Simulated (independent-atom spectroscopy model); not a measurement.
Simulated microprobe data: single-scattering Monte Carlo (8000 tracks, Dirac elastic cross sections, Joy-Luo stopping), k-ratios against notional pure-element standards, absorption on the way out, no fluorescence or Coster-Kronig feeding. H to Be give no line.

Question: At 25 keV and take-off angle 40° a compound of density 9.711 g/cm³ gives the k-ratios La Lα 0.339, P Kα 0.0581, Ir Mα 0.408. It holds only these elements. What is its simplest formula?

Answer: The composition follows by iterating the matrix correction: LaPIr, with mass fractions La 38.4 %, P 8.6 %, Ir 53.1 %. The matrix corrections, mass fraction over k-ratio, are La 1.13, P 1.47, Ir 1.30; the escaping fractions of the generated X-rays are La 0.75, P 0.45, Ir 0.44.

Run: 1.0 s of CPU time on 1 thread of Intel(R) Xeon(R) Processor @ 2.60GHz (shared host), peak memory 0.87 GiB. The time includes the standards where they had not yet been cached.
